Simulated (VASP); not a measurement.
# AlAs (F-43m) in VASP: a series of runs

One crystal, AlAs, is run at these levels: B3LYP+D4, PBEsol+rVV10, optB88-vdW; tasks: single point.

Everything below comes from runs of VASP 6.6.1. Logs are shortened: lines on timing, memory, paths and dates and some standing lists are left out, and cuts for length are marked.

## 1. The structure

Symmetry: F-43m, No. 216, cubic system. The conventional cell has a = 5.661 Å, b = 5.661 Å, c = 5.661 Å, α = 90.00°, β = 90.00°, γ = 90.00°. Around As (site symmetry -43m) lie 4 Al at 2.45 Å. Al (site symmetry -43m) is surrounded by 4 As at 2.45 Å.

## 2. Single point, B3LYP+D4 (volume scaled by 0.92)

The input, run.py:

```python
from ase import Atoms
from ase.calculators.vasp import Vasp
from ase.dft.bandgap import bandgap

atoms = Atoms(
    ['As', 'Al'],
    cell=[[0.0, 2.7528154137, 2.7528154137], [2.7528154137, 0.0, 2.7528154137], [2.7528154137, 2.7528154137, 0.0]],
    scaled_positions=[[0.75, 0.75, 0.75], [0.0, 0.0, 0.0]],
    pbc=True,
)
calc = Vasp(
    directory='calc',
    xc='b3lyp',
    pp='PBE',
    setups='recommended',
    prec='Accurate',
    encut=520,
    ediff=1e-06,
    ismear=-1,
    sigma=0.1,
    lreal=False,
    lasph=True,
    nelm=80,
    algo='Normal',
    isif=2,
    lwave=False,
    lcharg=False,
    precfock='Fast',
    ivdw=13,
    kpts=[4, 4, 4],
    gamma=True,
    nbands=11,
)
atoms.calc = calc

print('energy (eV):', atoms.get_potential_energy())
print('free energy (eV):', atoms.get_potential_energy(force_consistent=True))
print('forces (eV/A):')
print(atoms.get_forces())
print('stress (eV/A^3, Voigt):', atoms.get_stress())
print('Fermi level (eV):', calc.get_fermi_level())
gap, top, bottom = bandgap(calc)
print('band gap (eV):', gap, 'from (spin, k, band)', top, 'to', bottom)
```

Potentials or basis: VASP PAW PBE potentials, release 64 (As, Al).

Started as:

```console
$ python run.py
```

Log:

```text
energy (eV): -11.23315822
free energy (eV): -11.23315844
forces (eV/A):
[[-0. -0. -0.]
 [ 0.  0.  0.]]
stress (eV/A^3, Voigt): [-0.0418661 -0.0418661 -0.0418661  0.        -0.        -0.       ]
Fermi level (eV): 5.50951121
band gap (eV): 2.662 from (spin, k, band) (0, np.int64(0), np.int64(3)) to (0, np.int64(6), np.int64(4))
```

OUTCAR:

```text
AEXX = 0.200000
   ENCUT = 520.000000
   EDIFF = 1.00e-06
   GGA = B3
   PREC = Accurate
   PRECFOCK = Fast
   ISIF = 2
   ISMEAR = -1
   NELM = 80
   IVDW = 13
   LASPH = .TRUE.
   LHFCALC = .TRUE.
   LREAL = .FALSE.

 ion  position               nearest neighbor table
   1  0.750  0.750  0.750-   2 2.38   2 2.38   2 2.38   2 2.38
   2  0.000  0.000  0.000-   1 2.38   1 2.38   1 2.38   1 2.38

  LATTYP: Found a face centered cubic cell.
 ALAT       =     5.5056308274

  Lattice vectors:

 A1 = (   0.0000000000,   2.7528154137,   2.7528154137)
 A2 = (   2.7528154137,   0.0000000000,   2.7528154137)
 A3 = (   2.7528154137,   2.7528154137,   0.0000000000)

Analysis of symmetry for initial positions (statically):
=====================================================================
 Subroutine PRICEL returns:
 Original cell was already a primitive cell.

 Routine SETGRP: Setting up the symmetry group for a
 face centered cubic supercell.

 Subroutine GETGRP returns: Found 24 space group operations
 (whereof 24 operations were pure point group operations)
 out of a pool of 48 trial point group operations.

The static configuration has the point symmetry T_d .

Analysis of symmetry for dynamics (positions and initial velocities):
=====================================================================
 Subroutine PRICEL returns:
 Original cell was already a primitive cell.

 Routine SETGRP: Setting up the symmetry group for a
 face centered cubic supercell.

 Subroutine GETGRP returns: Found 24 space group operations
 (whereof 24 operations were pure point group operations)
 out of a pool of 48 trial point group operations.

The dynamic configuration has the point symmetry T_d .
[... 127 lines left out ...]

 number of electron       8.0000000 magnetization

 Free energy of the ion-electron system (eV)
  ---------------------------------------------------
  ext. energy  EPLUGINS =         0.00000000
  ---------------------------------------------------
  free energy    TOTEN  =       -10.03889869 eV

  energy without entropy =      -10.03889824  energy(sigma->0) =      -10.03889847

 E-fermi :   5.5095     XC(G=0):  -7.3791

 val. band max:        4.1773278213   @ k =   0.0000   0.0000   0.0000
 cond. band min:       6.8393344492   @ k =   0.5000   0.5000   0.0000
 fundamental gap:      2.6620066279
 Fermi energy:         5.5095112053

 k-point     1 :       0.0000    0.0000    0.0000
  band No.  band energies     occupation
      1      -9.1794      2.00000
      2       4.1773      2.00000
      3       4.1773      2.00000
      4       4.1773      2.00000
      5       8.3578      0.00000
      6      10.0150      0.00000
      7      10.0150      0.00000
      8      10.0150      0.00000
      9      15.0025      0.00000
     10      15.0025      0.00000
     11      15.1692      0.00000
[... 85 lines left out ...]
 k-point     8 :      -0.2500    0.5000    0.2500
  band No.  band energies     occupation
      1      -6.6982      2.00000
      2      -1.5588      2.00000
      3       0.5047      2.00000
      4       0.9577      2.00000
      5       9.9751      0.00000
      6      11.7324      0.00000
      7      11.7625      0.00000
      8      11.8176      0.00000
      9      17.1860      0.00000
     10      18.8431      0.00000
     11      19.2637      0.00000

------------------------ aborting loop because EDIFF is reached ----------------------------------------

  DFT-D4 for vdW energy calculation

  Edisp (eV):   -1.19426

  FORCE on cell =-STRESS in cart. coord.  units (eV):
  Direction    XX          YY          ZZ          XY          YZ          ZX
  --------------------------------------------------------------------------------------
  -------------------------------------------------------------------------------------
  Total       1.74672     1.74672     1.74672     0.00000    -0.00000     0.00000
  in kB      67.07689    67.07689    67.07689     0.00000    -0.00000     0.00000
  external pressure =       67.08 kB  Pullay stress =        0.00 kB

 VOLUME and BASIS-vectors are now :
 -----------------------------------------------------------------------------
  energy-cutoff  :      520.00
  volume of cell :       41.72
      direct lattice vectors                 reciprocal lattice vectors
     0.000000000  2.752815414  2.752815414    -0.181632229  0.181632229  0.181632229
     2.752815414  0.000000000  2.752815414     0.181632229 -0.181632229  0.181632229
     2.752815414  2.752815414  0.000000000     0.181632229  0.181632229 -0.181632229

 POSITION                                       TOTAL-FORCE (eV/Angst)
 -----------------------------------------------------------------------------------
      4.12922      4.12922      4.12922        -0.000000     -0.000000     -0.000000
      0.00000      0.00000      0.00000         0.000000      0.000000      0.000000
 -----------------------------------------------------------------------------------
    total drift:                                0.000000      0.000000      0.000000

  FREE ENERGIE OF THE ION-ELECTRON SYSTEM (eV)
  ---------------------------------------------------
  free  energy   TOTEN  =       -11.2331584394 eV

  energy  without entropy=      -11.2331579872  energy(sigma->0) =      -11.23315821
```

INCAR:

```text
AEXX = 0.200000
AGGAC = 0.810000
AGGAX = 0.720000
ALDAC = 0.190000
ENCUT = 520.000000
SIGMA = 0.100000
EDIFF = 1.00e-06
ALGO = Normal
GGA = B3
PREC = Accurate
PRECFOCK = Fast
ISIF = 2
ISMEAR = -1
NBANDS = 11
NELM = 80
IVDW = 13
LASPH = .TRUE.
LCHARG = .FALSE.
LHFCALC = .TRUE.
LWAVE = .FALSE.
LREAL = .FALSE.
```

Run time: 43 s. Hardware: 1 thread of Intel Xeon Platinum 8488C (Sapphire Rapids), shared host; peak memory 0.16 GiB.

What came out:

```
Free energy                : -11.2332 eV
Pressure                   : 6.7 GPa
Band gap on the k mesh     : 2.66 eV, indirect (least direct gap 4.18 eV)
Dispersion energy per atom : -0.597 eV
```

Caveat: the k mesh is coarse (spacing up to 0.49 Å⁻¹), so the values aren't converged, least of all with exact exchange; the PAW data sets were made with another functional, which shifts forces and pressure a little. A k mesh can miss the band edges.

## 3. Single point, PBEsol+rVV10, spin-orbit coupling, no magnetisation (volume scaled by 0.88)

The input, INCAR:

```
ALGO = Fast ; BPARAM = 20.0
CPARAM = 0.0093 ; EDIFF = 1E-4
ENCUT = 800 ; GGA = PS
GGA_COMPAT = False ; ISIF = 2
ISMEAR = 0 ; IVDW_NL = 2
LASPH = True ; LCHARG = True
LORBIT = 11 ; LREAL = False
LSORBIT = True ; LUSE_VDW = True
LVHAR = True ; LWAVE = False
MAGMOM = 0 0 0 0 0 0 ; NELM = 80
PREC = Accurate ; SIGMA = 0.01
```

The input, KPOINTS:

```
k-points
0
Gamma
  6 6 6
```

The input, POSCAR:

```
AlAs
1.0
    0.0000000000      2.7123269527      2.7123269527
    2.7123269527      0.0000000000      2.7123269527
    2.7123269527      2.7123269527      0.0000000000
As Al
1 1
Cartesian
    4.0684904290      4.0684904290      4.0684904290
    0.0000000000      0.0000000000      0.0000000000
```

Potentials or basis: VASP PAW PBE potentials, release 64 (As_GW, Al_GW).

Started as:

```console
$ cat potpaw_PBE.64/As_GW/POTCAR potpaw_PBE.64/Al_GW/POTCAR > POTCAR
$ mpirun -np 1 vasp_ncl > vasp.out
```

It took 97 s on 1 thread of Intel Xeon Platinum 8488C (Sapphire Rapids), shared host; peak memory 0.61 GiB.

These settings aren't checked as converged (typed here: EDIFF = 0.0001; ENCUT = 800): the numbers below hold their error.

What came out:

```
Free energy                                           : -9.7665 eV
Pressure                                              : 13.0 GPa
Valence electrons inside the program's atomic spheres : As 2.96; Al 1.11
```

Caveat: the PAW data sets were made with another functional, which shifts forces and pressure a little.

## 4. Single point, optB88-vdW, spin-orbit coupling, no magnetisation

The input, INCAR:

```
PREC = Accurate
ENCUT = 520
EDIFF = 1E-6
ISMEAR = -5
SIGMA = 0.05
LREAL = F
LASPH = T
NELM = 100
ALGO = Fast
ISIF = 2
LWAVE = F
LCHARG = F
MAGMOM = 0 0 0 0 0 0
LORBIT = 11
LSORBIT = T
GGA_COMPAT = F
GGA = BO
LUSE_VDW = T
AGGAC = 0.0
PARAM1 = 0.1833333333
PARAM2 = 0.22
```

The input, KPOINTS:

```
Automatic mesh
0
Gamma
  6 6 6
```

The input, POSCAR:

```
AlAs
1.0
    0.0000000000      2.8304000000      2.8304000000
    2.8304000000      0.0000000000      2.8304000000
    2.8304000000      2.8304000000      0.0000000000
As Al
1 1
Direct
    0.7500000000      0.7500000000      0.7500000000
    0.0000000000      0.0000000000      0.0000000000
```

Potentials or basis: VASP PAW PBE potentials, release 64 (As, Al).

Started as:

```console
$ cat potpaw_PBE.64/As/POTCAR potpaw_PBE.64/Al/POTCAR > POTCAR
$ mpirun -np 1 vasp_ncl > vasp.out
```

It took 72 s on 1 thread of Intel Xeon Platinum 8488C (Sapphire Rapids), shared host; peak memory 0.52 GiB.

It converged, with:

| Property | Result |
| --- | --- |
| Free energy | -6.4891 eV |
| Pressure | 2.5 GPa |
| Valence electrons inside the program's atomic spheres | As 2.92; Al 0.77 |

Caveat: the PAW data sets were made with another functional, which shifts forces and pressure a little.

## 5. The reference run

An earlier run on the cell as given: functional PBE; potentials or basis VASP PAW PBE potentials, release 64 (As, Al); cutoff 520 eV; k mesh 8 × 8 × 8; occupations fermi-dirac, width 0.05 eV; no spin polarisation.

* Pressure: 2.8 GPa
* Band gap on the k mesh: 1.43 eV, indirect (least direct gap 2.06 eV)

## 6. The runs side by side

```csv
level,spin,cell,k mesh,smearing,grid for exact exchange (PRECFOCK),exchange at q = 0,mesh quality,gap on the mesh (eV),pressure (GPa)
B3LYP+D4,off,volume scaled by 0.92,4 × 4 × 4,fermi-dirac 0.1 eV,Fast,default,coarse,2.66,6.7
optB88-vdW,"SOC, no magnetisation",as given,6 × 6 × 6,tetrahedron,-,-,not flagged,-,2.5
PBE,off,as given,8 × 8 × 8,fermi-dirac 0.05 eV,-,-,not flagged,1.43,2.8
```

Alike in all rows: task single point; potentials or basis VASP PAW PBE potentials, release 64 (As, Al); cutoff (eV) 520.

Caveats: some runs use coarse meshes; the PAW data sets were made with another functional, which shifts forces and pressure a little (some runs).

Total energies depend on the potentials used, so only differences within one code and one set of settings carry meaning.
